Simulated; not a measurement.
Clean, relaxed (001) surface of MoS₂, space group R-3m (No. 166) (top face towards +c; atoms held fixed, by place in the list: 1, 2, 3):

```xyz
6
Lattice="3.1335 0.0000 0.0000 -1.5667 2.7137 0.0000 0.0000 0.0000 26.1647" Properties=species:S:1:pos:R:3 pbc="T T T"
S     0.0000    0.0000    8.5000
Mo    1.5667    0.9046   10.1029
S     0.0000    1.8091   11.7058
S     1.5667    0.9046   14.4743
Mo    0.0000    1.8091   16.0808
S     0.0000    0.0000   17.6886
```

Level of theory: DFT PBE+D3(BJ), scalar-relativistic, plane waves, PAW. Settings: cutoff 420 eV, Γ-centred mesh 9×9×1 on the computed 6-atom cell, Gaussian smearing of 0.10 eV; no spin polarisation. The cell repeats along c with a dipole correction in the vacuum.

F (atom) is adsorbed on the top face, one adsorbate per 8.5 Å², and relaxed from 3 starting sites (fractions of a and b). The adsorption energy is E(slab + adsorbate) − E(slab) − E(free adsorbate, spin-polarised where open-shell). Heights count from the highest slab atom after relaxation. Δφ is the top face's. Δp counts per cell along +c. Bonded neighbours lie within 1.25 times the sum of covalent radii (1.35 for H) and, on that scale, within 12 % of the closest. With the adsorbate the cell is lengthened along c to keep the vacuum.

| start | ends at | E_ads (eV) | height (Å) | shortest contact | Δφ (eV) | Δp (e·Å) |
| --- | --- | --- | --- | --- | --- | --- |
| top (S) at (0.00, 0.00) | (0.00, 0.00), 1 bonded neighbour (S) | -2.06 | 1.69 | F–S 1.69 Å | +1.20 | -0.056 |
| hollow (S-S-S) at (0.67, 0.33), 0.5 Å under the top layer | (0.67, 0.33), 3 bonded neighbours (Mo), largest slab move 2.6 Å | -0.51 | -2.80 | F–Mo 2.28 Å | +1.83 | -0.086 |
| bridge (S-S) at (0.50, 0.00) | (0.59, 0.17), 0 bonded neighbours | -1.72 | 1.40 | F–S 2.13 Å | +3.37 | -0.159 |

Among the sites tried, the lowest end comes from the top (S) at (0.00, 0.00) start; other sites may lie lower.

Each end is the local minimum or symmetric point that its start leads to. Where slab atoms move by over 1 Å the face has restacked or been rebuilt, which that row's energy includes.

Spin polarisation was left out, and a magnetic state may lie lower.

The reference crystal is a form of MoS2, which isn't its usual structure.

Wall time of the runs, where recorded: PBE+D3(BJ) relaxation (4 runs, 6 to 7 atoms), 7.2 s to 2.2 min each on 2 threads; PBE+D3(BJ) single point, 1.7 min on 4 threads; PBE+D3(BJ) cell relaxation (3 atoms), 1.7 min on one thread. They ran on various AMD EPYC, Arm Neoverse and Intel Xeon processors (where recorded). Launch command of the longest: `dft run input.yaml --threads 2 --pin off --max-ram 5120MiB --backend cpu --events-out ev --progress --plain --runs-dir out`. The times give a sense of scale, and aren't a controlled comparison. Some hosts were shared with other jobs. The program was a development build.
